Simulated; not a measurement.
**TiPd: the effect of functional**

Crystal: TiPd.

```xyz
4
Lattice="2.7808 0.0000 0.0000 0.0000 4.5576 0.0000 -0.2584 0.0000 4.8843" Properties=species:S:1:pos:R:3 pbc="T T T"
Pd    1.3756    1.1394    0.9010
Pd    1.1468    3.4182    3.9833
Ti    2.4741    1.1394    3.4206
Ti    0.0483    3.4182    1.4637
```

The cell comes from a database or a generator and needn't be the stable form of this composition.

Alike in all runs:

* Program: an electronic-structure code
* Task: band structure
* Potentials or basis: all-electron LAPW, scalar-relativistic
* Cutoff: 245 eV (chosen from the basis error)
* Basis error allowed: 0.002 eV/atom
* k mesh: 10 × 6 × 6
* Occupations: fermi-dirac, width 0.05 eV
* Spin: no spin polarisation

Question: One run gave: pressure -9.0 GPa; largest force 0.05 eV/Å. Which functional did it use?
A. PBEsol
B. LDA
C. r2SCAN

Answer: B.

| functional | pressure (GPa) | largest force (eV/Å) |
| --- | --- | --- |
| PBEsol | -4.0 | 0.01 |
| LDA | -9.0 | 0.05 |
| r2SCAN | -0.4 | 0.04 |

Wall time of the runs with 4 atoms in the input: LDA band structure, 55 s; PBEsol band structure, 57 s; r2SCAN band structure, 61 s. They ran on 2 threads of Arm Neoverse V2. The times give a sense of scale, and aren't a controlled comparison. The hosts were shared, and the program was a development build.
